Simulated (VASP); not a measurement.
# AgI: band structure

AgI, P6_3mc (no. 186), 4 atoms in the cell. R2SCAN, spin-orbit coupling; PAW potentials I, Ag (PBE set).

What the run is for: bands; k points a path segment: 32; Route: KPOINTS_OPT.

## Input

INCAR:
```
METAGGA = R2SCAN
LSORBIT = T
MAGMOM = 0 0 0 0 0 0 0 0 0 0 0 0
LORBIT = 11
ISMEAR = 0
SIGMA = 0.03
LWAVE = F
LCHARG = F
NBANDS = 84
PREC = Accurate
LASPH = T
LREAL = F
ALGO = Normal
EDIFF = 1E-7
NELM = 200
GGA_COMPAT = F
ENCUT = 500
EFERMI = MIDGAP
LMAXMIX = 4
LMIXTAU = T
KPAR = 8
```

KPOINTS:
```
Automatic mesh
0
Gamma
  7 7 4
  0 0 0
```

KPOINTS_OPT:
```
path GMKGALHA,LM,KH
32
line-mode
reciprocal
 0.0000000000  0.0000000000  0.0000000000  G
 0.5000000000  0.0000000000  0.0000000000  M

 0.5000000000  0.0000000000  0.0000000000  M
 0.3333333333  0.3333333333  0.0000000000  K

 0.3333333333  0.3333333333  0.0000000000  K
 0.0000000000  0.0000000000  0.0000000000  G

 0.0000000000  0.0000000000  0.0000000000  G
 0.0000000000  0.0000000000  0.5000000000  A

 0.0000000000  0.0000000000  0.5000000000  A
 0.5000000000  0.0000000000  0.5000000000  L

 0.5000000000  0.0000000000  0.5000000000  L
 0.3333333333  0.3333333333  0.5000000000  H

 0.3333333333  0.3333333333  0.5000000000  H
 0.0000000000  0.0000000000  0.5000000000  A

 0.5000000000  0.0000000000  0.5000000000  L
 0.5000000000  0.0000000000  0.0000000000  M

 0.3333333333  0.3333333333  0.0000000000  K
 0.3333333333  0.3333333333  0.5000000000  H
```

POSCAR:
```
AgI
1.0
    4.5900000000      0.0000000000      0.0000000000
   -2.2950000000      3.9750566034      0.0000000000
    0.0000000000      0.0000000000      7.5200000000
I Ag
2 2
Direct
    0.3333333333      0.6666666667      0.5000000000
    0.6666666667      0.3333333333      0.0000000000
    0.3333333333      0.6666666667      0.1300000000
    0.6666666667      0.3333333333      0.6300000000
```

Commands:
```
cat potpaw_PBE.64/I/POTCAR potpaw_PBE.64/Ag/POTCAR > POTCAR
mpirun -np 8 vasp_ncl > vasp.out
```

## Result

- Smallest gap over path and mesh (eV): 1.620
- Fermi level (eV): 3.877

Limits: r2SCAN gaps are mostly well below measured ones.

VASP 6.6.1 took 1574 s on 8 cores (Intel Xeon Platinum 8559C (Emerald Rapids)), a shared host.
